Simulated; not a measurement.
**Straining YB$_{2}$**

The calculation used an electronic-structure code, DFT PBEsol, scalar-relativistic, plane waves, PAW. (420 eV cutoff, 15×15×12 k-mesh, Gaussian smearing of 0.10 eV, no spin polarisation)

The relaxed crystal:

```
CELL_PARAMETERS angstrom
3.27252 0.00000 0.00000
-1.63626 2.83408 0.00000
0.00000 0.00000 3.82579
ATOMIC_POSITIONS crystal
Y 0.00000 0.00000 0.00000
B 0.33333 0.66667 0.50000
B 0.66667 0.33333 0.50000
```

Deformation: biaxial strain in the a-b plane, with the length and tilt of c and the atoms relaxed, all within the symmetry that the strain leaves. Energies are extrapolated to zero smearing. Stress is positive in compression, on the Cartesian axes of the cell above.

Strains computed: -6.0, -4.0, -2.0, +2.0, +4.0, +6.0 %.

(1) At which strain does the energy stand 94.3 meV/atom over the relaxed crystal with σxx = -19.68, σyy = -19.68, σzz = 0.01 GPa?

Results:

(1) +6.0 %.

Wall-clock times with 3 atoms in the input, where recorded: PBEsol single point, 6.5 s; PBEsol cell relaxation (6 runs), 23 to 31 s each. They ran on one thread (processor not recorded). Each time covers all that its run computed. The program was a development build.
